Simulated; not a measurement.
Runs of the program on TiSi. The structure is orthorhombic, space group Amm2 (No. 38). Conventional cell: a = 3.799 Å, b = 3.613 Å, c = 4.279 Å, α = 90.00°, β = 90.00°, γ = 90.00°. Ti (site symmetry mm2) has 8 Si at 2.62 to 2.90 Å and 4 Ti at 2.80 Å as nearest neighbours. Around Si (site symmetry mm2) lie 8 Ti at 2.62 to 2.90 Å and 4 Si at 2.80 Å. The cell comes from a database or a generator and needn't be the stable form of this composition.

| task | level | k mesh | points for each segment of the path | gap on the mesh (eV) | pressure (GPa) | V0 of scaled cells (Å³/atom) | B0 (GPa) | largest force (eV/Å) |
| --- | --- | --- | --- | --- | --- | --- | --- | --- |
| single point | PBE0 | 6 × 6 × 6 | - | none | (b) | - | - | (a) |
| band structure | HSE06 | 6 × 6 × 6 | 4 | none | -2.1 | - | - | 0.04 |
| equation of state | HSE06 | 4 × 6 × 6 | - | - | - | (c) | 148 | - |
| equation of state | PBE0 | 4 × 6 × 6 | - | - | - | 14.40 | 144 | - |

Alike in all rows: potentials or basis built-in PAW; no spin polarisation; cell as given; cutoff (eV) 420; smearing fermi-dirac 0.05 eV; the mesh is coarse, so values aren't converged.

**Question.** Fill in the values left out.

**Answer.** (a) 0.03; (b) -2.5; (c) 14.43.

Caveats: all runs use coarse meshes; the PAW data sets come from PBE, with cores solved anew for the run's functional, which leaves a small shift of forces and pressure (some runs); the thresholds are loose for stress (some runs); the cell was scaled at fixed shape and fractional positions, which overstates the stiffness of a crystal with free parameters, most of all of layers and chains (some runs); the PAW data sets were made with another functional, which shifts forces and pressure a little (some runs).

A gap of «none» marks a metal or a gap under the smearing width.

Wall time of the runs with 2 atoms in the input: PBE0 single point, 32 s on one NVIDIA H100 GPU, with 2 threads; HSE06 band structure, 58 s on one NVIDIA H100 GPU, with 2 threads; HSE06 equation of state, 2.1 min on 2 threads; PBE0 equation of state, 7.6 min on 2 threads. They ran on 2 threads of AMD EPYC 7R13 (Zen 3) or Intel Xeon at 2.5 GHz (Skylake/Cascade Lake), plus one NVIDIA H100 GPU for 2 of the runs. Each time covers all that its run computed. The hosts were shared, so the times are rough. The program was a development build.
